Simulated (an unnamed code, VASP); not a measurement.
# Two plane-wave programs on Li2S

File INCAR:

```
SYSTEM = Li2S
PREC = Accurate
ENCUT = 520
EDIFF = 1E-7
ISMEAR = 0
SIGMA = 0.02
LREAL = .FALSE.
LASPH = .TRUE.
NELM = 80
ALGO = Fast
ISIF = 2
LWAVE = .FALSE.
LCHARG = .FALSE.
GGA = PE
NBANDS = 13
```

File KPOINTS:

```
Automatic mesh
0
G
  8 8 8
  0 0 0
```

POSCAR

```
Li2S
1.0
    0.0000000000      2.8443820200      2.8443820200
    2.8443820200      0.0000000000      2.8443820200
    2.8443820200      2.8443820200      0.0000000000
Li S
2 1
Direct
    0.2500000000      0.2500000000      0.2500000000
    0.7500000000      0.7500000000      0.7500000000
    0.0000000000      0.0000000000      0.0000000000
```

Input for the unnamed code:

```yaml
crystal:
  lattice:
    - [0.0, 2.84438202, 2.84438202]
    - [2.84438202, 0.0, 2.84438202]
    - [2.84438202, 2.84438202, 0.0]
  atoms:
    - { symbol: Li, position: [0.25, 0.25, 0.25] }
    - { symbol: Li, position: [0.75, 0.75, 0.75] }
    - { symbol: S, position: [0.0, 0.0, 0.0] }
basis:
  ecutwfc: 420
kpoints:
  mp_grid: { grid: [8, 8, 8] }
hamiltonian:
  xc: pbe
scf:
  occupations: { method: gaussian, width: 0.02 }
output:
  forces: true
  stress: true
  eigenvalues: true
```

Alike in both runs: task single point; functional PBE; k mesh 8 × 8 × 8; occupations gaussian, width 0.02 eV; no spin polarisation.

|  | VASP | unnamed code |
| --- | --- | --- |
| version | VASP 6.6.1 | unnamed code |
| potentials or method | VASP PAW PBE potentials, release 64 (Li_sv, S) | scalar-relativistic, plane waves, PAW |
| plane-wave cutoff (eV) | 520 | 420 |
| valence electrons in the cell | 12 | 12 |

|  | VASP | unnamed code | unnamed code less VASP |
| --- | --- | --- | --- |
| gap on the k mesh at the Fermi level (eV) | 3.39 | 3.39 | +0.003 |
| least direct gap on the mesh (eV) | 4.30 | 4.29 | -0.010 |

 A k mesh can miss the band edges.
